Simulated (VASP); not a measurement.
Wanted: the native input for a VASP 6.6.1 run.

| Quantity | Value |
| --- | --- |
| Task | density of states |
| Functional | LDA |
| Potentials or basis | VASP PAW LDA potentials, release 64 (Si, O) |
| Cutoff | 520 eV |
| k mesh | 5 × 5 × 4 |
| Occupations | gaussian, width 0.02 eV |
| Spin | no spin polarisation |
| k mesh for the DOS | 8 × 8 × 6 |
| Occupations for the DOS | tetrahedron |
| Further INCAR settings | ALGO = Normal; EDIFF = 1e-06 |

The system is SiO2.

```
Si O
1.0
     4.91656    0.00000    0.00000
    -2.45828    4.25786    0.00000
     0.00000    0.00000    5.43163
Si O
3 6
Direct
  0.46880 0.00000 0.66667
  0.53120 0.53120 0.00000
  0.00000 0.46880 0.33333
  0.73144 0.14454 0.45218
  0.85546 0.58690 0.11885
  0.41310 0.26856 0.78551
  0.26856 0.41310 0.21449
  0.58690 0.85546 0.88115
  0.14454 0.73144 0.54782
```

The cell comes from a database or a generator and needn't be the stable form of this composition.

One way to write it, as run:

POSCAR

```
SiO2
1.0
    4.9165578074      0.0000000000      0.0000000000
   -2.4582789037      4.2578639604      0.0000000000
    0.0000000000      0.0000000000      5.4316252501
Si O
3 6
Direct
    0.4687982300      0.0000000000      0.6666666667
    0.5312017700      0.5312017700      0.0000000000
    0.0000000000      0.4687982300      0.3333333333
    0.7314397900      0.1445383600      0.4521804000
    0.8554616400      0.5869014300      0.1188470667
    0.4130985700      0.2685602100      0.7855137333
    0.2685602100      0.4130985700      0.2144862667
    0.5869014300      0.8554616400      0.8811529333
    0.1445383600      0.7314397900      0.5478196000
```

INCAR.step1

```
SYSTEM = SiO2
PREC     = Accurate       ! precision mode
ENCUT    = 520            ! plane-wave cutoff, eV
EDIFF    = 1E-6           ! SCF threshold, eV
ISMEAR   = 0              ! smearing method
SIGMA    = 0.02           ! smearing width, eV
LREAL    = .False.        ! projectors in reciprocal space
LASPH    = .True.         ! aspherical terms in the spheres
NELM     = 80             ! most SCF steps
ALGO     = Normal         ! electronic algorithm
ISIF     = 2              ! what is computed and relaxed
LWAVE    = .False.        ! write WAVECAR
LCHARG   = .True.         ! write CHGCAR
GGA      = CA             ! functional
```

KPOINTS.step1

```
Automatic mesh
0
Gamma
  5 5 4
  0 0 0
```

INCAR.step2

```
SYSTEM = SiO2
PREC     = Accurate       ! precision mode
ENCUT    = 520            ! plane-wave cutoff, eV
EDIFF    = 1E-6           ! SCF threshold, eV
ISMEAR   = -5             ! smearing method
SIGMA    = 0.02           ! smearing width, eV
LREAL    = .False.        ! projectors in reciprocal space
LASPH    = .True.         ! aspherical terms in the spheres
NELM     = 80             ! most SCF steps
ALGO     = Normal         ! electronic algorithm
ISIF     = 2              ! what is computed and relaxed
LWAVE    = .False.        ! write WAVECAR
LCHARG   = .False.        ! write CHGCAR
GGA      = CA             ! functional
LORBIT   = 11             ! projections on sites
NEDOS    = 2001           ! points of the DOS
ICHARG   = 11             ! starting density
```

KPOINTS.step2

```
Automatic mesh
0
Gamma
  8 8 6
  0 0 0
```

Potentials or basis: VASP PAW LDA potentials, release 64 (Si, O).

Run with:

```bash
$ cat potpaw_LDA.64/Si/POTCAR potpaw_LDA.64/O/POTCAR > POTCAR
$ cp INCAR.step1 INCAR
$ cp KPOINTS.step1 KPOINTS
$ mpirun -np 1 vasp_std > vasp.out
$ cp INCAR.step2 INCAR
$ cp KPOINTS.step2 KPOINTS
$ mpirun -np 1 vasp_std > vasp.out
```

It gave:

```yaml
Valence_electrons_inside_the_program's_atomic_spheres: Si 1.67; O 5.22
```

It took 100 s on 1 thread of Intel(R) Xeon(R) Platinum 8375C CPU @ 2.90GHz (Ice Lake) (shared host), peak memory 0.26 GiB.
